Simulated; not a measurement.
Runs of the program on ZrSeS. The structure is trigonal, space group P3m1 (No. 156). The conventional cell has a = 3.750 Å, b = 3.750 Å, c = 6.235 Å, α = 90.00°, β = 90.00°, γ = 120.00°. Around Zr (site symmetry 3m) lie 3 S at 2.57 Å and 3 Se at 2.70 Å. Se (site symmetry 3m) has 3 Zr at 2.70 Å as nearest neighbours. S (site symmetry 3m) has 3 Zr at 2.57 Å as nearest neighbours. The cell comes from a database or a generator and needn't be the stable form of this composition.

```tsv
task	level	potentials or basis	U	k mesh	cutoff (eV)	smearing	basis error allowed	gap on the mesh (eV)	pressure (GPa)	largest force (eV/Å)
single point	PBEsol	all-electron LAPW, scalar-relativistic	-	5 × 5 × 3	213	fermi-dirac 0.03 eV	0.002 eV/atom	0.68	(a)	0.18
dielectric tensor	PBEsol	all-electron PAW datasets made for the crystal	-	8 × 8 × 5	360	fixed	-	0.65	-	-
single point	PBEsol	all-electron LAPW, scalar-relativistic	-	8 × 8 × 5	231	fermi-dirac 0.05 eV	0.001 eV/atom	0.65	-2.4	0.18
density of states	PBEsol+U	all-electron LAPW, scalar-relativistic	Zr d U = 6 eV	8 × 8 × 5	213	fermi-dirac 0.05 eV	0.002 eV/atom	1.80	(b)	0.31
band structure	PBEsol	all-electron LAPW, inner shells corrected to Dirac's equation	-	8 × 8 × 5	213	fermi-dirac 0.05 eV	0.002 eV/atom	0.65	-2.4	0.18
band structure	PBEsol	all-electron LAPW, scalar-relativistic	-	8 × 8 × 5	213	fermi-dirac 0.05 eV	0.002 eV/atom	0.65	-2.4	0.18
density of states	PBEsol+U	all-electron LAPW, scalar-relativistic	Zr d U = 2 eV	8 × 8 × 5	213	fermi-dirac 0.05 eV	0.002 eV/atom	0.93	-0.8	0.04
```

Alike in all rows: no spin polarisation; cell as given.

Task: Fill in the values left out.

Result: (a) -2.3; (b) 3.0.

Caveats: this functional lacks dispersion, which binds the layers, so the pressure and a relaxed spacing across them are unreliable; an odd mesh through Γ misses points on the zone boundary, where band edges often lie (some runs); U is the effective U less J, on atomic orbitals that reach past the spheres (some runs); the gap is small at this level, which inflates the dielectric constant (some runs).

A k mesh can miss the band edges, and the runs leave out spin-orbit coupling on Se, Zr.

Not every run made on this cell is shown here.

Cost: 7 timed runs behind this (inputs of 3 atoms) took 2.4 to 46 s of wall time each (median 20 s), on 2 threads of various AMD EPYC, Arm Neoverse and Intel Xeon processors. Of these: PBEsol single point (2 runs), 2.4 to 20 s each; PBEsol band structure (2 runs), 16 to 19 s each. Launch command of the longest: `dft run input.yaml --threads 2 --pin off --max-ram 8192MiB --backend cpu --events-out ev --progress --plain --runs-dir out`. The times give a sense of scale, and aren't a controlled comparison. The hosts were shared, and the program was a development build.
